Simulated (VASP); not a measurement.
Set up this calculation in VASP 6.6.1, as the native input.

```
Task                   : single point
Functional             : PBE
Potentials or basis    : VASP PAW PBE potentials, release 64 (In_d, H, O)
Cutoff                 : 520 eV
k mesh                 : 5 × 4 × 3
Occupations            : gaussian, width 0.01 eV
Spin                   : no spin polarisation
Dipole correction      : no
Further INCAR settings : ALGO = Normal; EDIFF = 1e-06; NBANDS = 36
```

The structure of InHO2 lies in POSCAR:

```
InHO2
1.0
    3.2700000000      0.0000000000      0.0000000000
    0.0000000000      4.5600000000      0.0000000000
    0.0000000000      0.0000000000      5.2600000000
In H O
2 2 4
Direct
    0.0000000000      0.7356200000      0.0000000000
    0.5000000000      0.2643800000      0.5000000000
    0.0000000000      0.7870000000      0.4800000000
    0.5000000000      0.2130000000      0.9800000000
    0.0000000000      0.9820000000      0.3640000000
    0.5000000000      0.0180000000      0.8640000000
    0.0000000000      0.5220000000      0.6380000000
    0.5000000000      0.4780000000      0.1380000000
```

These files were run (other wordings do the same):

INCAR

```
ALGO = Normal
EDIFF = 1E-6
ENCUT = 520
GGA = PE
ISIF = 2
ISMEAR = 0
LASPH = T
LCHARG = F
LREAL = F
LWAVE = F
NBANDS = 36
NELM = 100
PREC = Accurate
SIGMA = 0.01
```

KPOINTS

```
k-points
0
Gamma
  5 4 3
```

Potentials or basis: VASP PAW PBE potentials, release 64 (In_d, H, O).

The run is started by

```sh
$ cat potpaw_PBE.64/In_d/POTCAR potpaw_PBE.64/H/POTCAR potpaw_PBE.64/O/POTCAR > POTCAR
$ mpirun -np 1 vasp_std > vasp.out
```

It gave:

```yaml
Pressure: 8.0 GPa
Largest_force: 0.724 eV/Å
Band_gap_on_the_k_mesh: 2.16 eV, direct
```

Caveat: spin-orbit coupling is left out, which moves the levels of the heavy elements.

Wall time 41 s on 1 thread of AMD EPYC 7R13 Processor (Zen 3), on a shared host, peak memory 0.16 GiB.
